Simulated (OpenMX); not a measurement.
Runs of OpenMX 3.8.5 on CuPt. It takes space group R-3m (No. 166, trigonal). Conventional cell: a = 2.760 Å, b = 2.760 Å, c = 12.901 Å, α = 90.00°, β = 90.00°, γ = 120.00°. Pt (site symmetry -3m) is surrounded by 6 Cu at 2.68 Å and 6 Pt at 2.76 Å. Cu (site symmetry -3m) is surrounded by 6 Pt at 2.68 Å and 6 Cu at 2.76 Å. The cell comes from a database or a generator and needn't be the stable form of this composition.

```tsv
cell	gap on the mesh (eV)	pressure (GPa)
R-3m, 14.19 Å³/atom	none	(a)
R-3m, 12.01 Å³/atom	none	54.8
R-3m, 12.55 Å³/atom	none	37.3
R-3m, 14.73 Å³/atom	none	(b)
R-3m, 13.1 Å³/atom	none	23.7
R-3m, 13.64 Å³/atom	none	12.0
```

Alike in all rows: task single point; level PBE; potentials or basis OpenMX 2013 PBE set, Pt7.0-s3p2d2f1, Cu6.0H-s3p2d2, grid cutoff 500 Ry; no spin polarisation; k mesh 9 × 9 × 9; smearing fermi-dirac 0.05 eV.

**Question.** Fill in the values left out.

**Answer.** (a) 3.8; (b) -2.7.

Caveats: the basis of atomic orbitals isn't converged, which shifts pressures, moduli and gaps.

A k mesh can miss the band edges, and the runs leave out spin-orbit coupling on Pt.

A gap of «none» marks a metal or a gap under the smearing width.

Timing: 6 timed runs behind this (PBE single point; inputs of 2 atoms) took 1.8 to 2.2 min of wall time each (median 1.9 min), on one thread of Arm Neoverse V2. Launch command: `openmx CuPt.dat -nt 1 > CuPt.std`. The hosts were shared, so the times are rough.
